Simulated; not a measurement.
**Zone-centre phonons of YTl at 5 GPa: input and output**

Method: DFT PBEsol, scalar-relativistic, plane waves, PAW.

Launched with:
```bash
dft run input.yaml --threads 1 --pin off --max-ram 3072MiB --backend cpu --events-out ev --progress --plain --runs-dir out
```

Input (bare energies are in eV):
```yaml
crystal:
  lattice:
    - [3.6554692284, 0.0, 0.0]
    - [0.0, 3.6554692284, 0.0]
    - [0.0, 0.0, 3.6554692284]
  atoms:
    - { symbol: "Y", position: [0.5, 0.5, 0.5] }
    - { symbol: Tl, position: [0.0, 0.0, 0.0] }
basis:
  ecutwfc: 420
kpoints:
  mp_grid: { grid: [12, 12, 12] }
hamiltonian:
  xc: pbesol
scf:
  occupations: { method: fermi_dirac, width: 0.15 }
output:
  eigenvalues: true
phonons:
  method: dfpt
  eigenvectors: true
```

The end of the output:
```
--- Phonons (Γ-DFPT): 2 representative perturbations + reference, on 196 of 1728 k-points (Σ response iterations 5) ---
  k mesh reduced under 8 symmetry operations, with k and −k counted as one. Each operation leaves every solved perturbation unchanged. A smaller set is not used because it would not reduce the number of displacements ...
  ASR residual: 4.336e-4 → 0.000e0 eV/Å²; symmetrization residual: 2.668e-6 eV/Å²
  ASR residual per site (eV/Å²): 4.34e-4 7.73e-6
  Γ frequencies (cm⁻¹): 0.00 0.00 0.00 120.61 120.61 120.61
  non-analytic LO–TO correction: not included (Born effective charges unavailable; polar crystals: no LO–TO splitting at Γ)
```

The run took 34 s on 1 thread of Arm Neoverse V2, with other jobs on the host, peak memory 0.72 GiB.

In a metal, frequencies and elastic constants depend on the k mesh and the smearing, soft modes and shear constants most. Spin–orbit coupling is left out, which can shift energies with elements as heavy as these. Other phases may be more stable at this pressure.